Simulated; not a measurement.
## MgO under changes of volume

One of the cells (9.221 Å³/atom); the others are scaled copies at fixed shape and fractional positions:

```
Mg O
1.0
     0.00000    2.09700    2.09700
     2.09700    0.00000    2.09700
     2.09700    2.09700    0.00000
Mg O
1 1
Direct
  0.00000 0.00000 0.00000
  0.50000 0.50000 0.50000
```

The cell is a database's computed one.

| Item | Value |
| --- | --- |
| Program | unnamed code |
| Functional | r2SCAN |
| Potentials or basis | all-electron LAPW, scalar-relativistic |
| Cutoff | 316 eV (chosen from the basis error) |
| Basis error allowed | 0.001 eV/atom |
| k mesh | 11 × 11 × 11 |
| Occupations | fermi-dirac, width 0.05 eV |
| Spin | no spin polarisation |

```tsv
volume (Å³/atom)	energy over the lowest point (meV/atom)	pressure (GPa)	gap on the mesh (eV)
8.668	23.82	13.2	6.42
8.853	11.19	8.8	6.19
9.037	3.41	4.8	5.97
9.221	0.00	1.2	5.76
9.406	0.54	-2.1	5.56
9.590	?	?	?
9.775	12.02	-7.7	5.18
```

**Question.** What does the run at 9.590 Å³/atom give?

**Answer.** Energy over the lowest point 4.67 meV/atom; pressure -5.0 GPa; gap on the mesh 5.37 eV.

Worked out: A Birch-Murnaghan fit of order 3 (a polynomial in V^(-2/3)) to the other rows has its minimum at 9.29 Å³/atom with B0 = V·E''(V) = 167 GPa and B' = 4.0. It gives 4.64 meV/atom at 9.590 Å³/atom, against the run's 4.67, and -dE/dV = -5.0 GPa, against -5.0. A straight line through the other rows of the gap, of slope -10.3 eV per unit of ln V (its deformation potential), gives 5.37 eV, against the run's 5.37.

Energies are extrapolated to zero smearing.

Cost: 7 timed runs behind this (r2SCAN single point; inputs of 2 atoms) needed 7.8 to 8.1 s of wall time each (median 7.9 s), on one thread of Arm Neoverse V1. Launch command: `dft run input.yaml --threads 1 --pin off --max-ram 3072MiB --backend cpu --events-out ev --progress --plain --runs-dir out`. The hosts were shared, and the program was a development build.
